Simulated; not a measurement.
Space group Pm-3m (No. 221). a = 3.224 Å, b = 3.224 Å, c = 3.224 Å, α = 90.00°, β = 90.00°, γ = 90.00°
```csv
atom,site,symmetry,x,y,z
Hf,1a,m-3m,0.0000,0.0000,0.0000
Os,1b,m-3m,0.5000,0.5000,0.5000
```

Equation of state of this HfOs structure (not necessarily the ground state), with shape and atoms relaxed at each volume where symmetry leaves them free. It has no gap at any of these volumes. Level of theory: DFT PBEsol, scalar-relativistic, plane waves, PAW.

Plane waves to 420 eV, a k mesh through Γ of 14×14×14 on the computed 2-atom cell and Gaussian smearing (0.10 eV); no spin polarisation.

```json
{"V (Å³/atom)": "15.752", "E − E(largest V) (meV/atom)": "9.50", "P (GPa)": "16.90"}
{"V (Å³/atom)": "16.255", "E − E(largest V) (meV/atom)": "-28.90", "P (GPa)": "7.80"}
{"V (Å³/atom)": "16.758", "E − E(largest V) (meV/atom)": "-40.89", "P (GPa)": "0.01"}
{"V (Å³/atom)": "17.260", "E − E(largest V) (meV/atom)": "-30.14", "P (GPa)": "-6.67"}
{"V (Å³/atom)": "17.763", "E − E(largest V) (meV/atom)": "0.00", "P (GPa)": "-12.37"}
```

Q: Fit a third-order Birch–Murnaghan equation to E(V).

A: V0 = 16.76 Å³/atom, B0 = 240 GPa, B0' = 4.1.

Spin-orbit coupling is left out, which matters for the bands of heavy elements.

Wall-clock times with 2 atoms in the input, where recorded: PBEsol single point (4 runs), 5.7 to 7.2 s each; PBEsol cell relaxation, 36 s. They ran on one thread of Arm Neoverse V1. The times give a sense of scale, and aren't a controlled comparison. The hosts were shared, so the times are rough. The program was a development build.
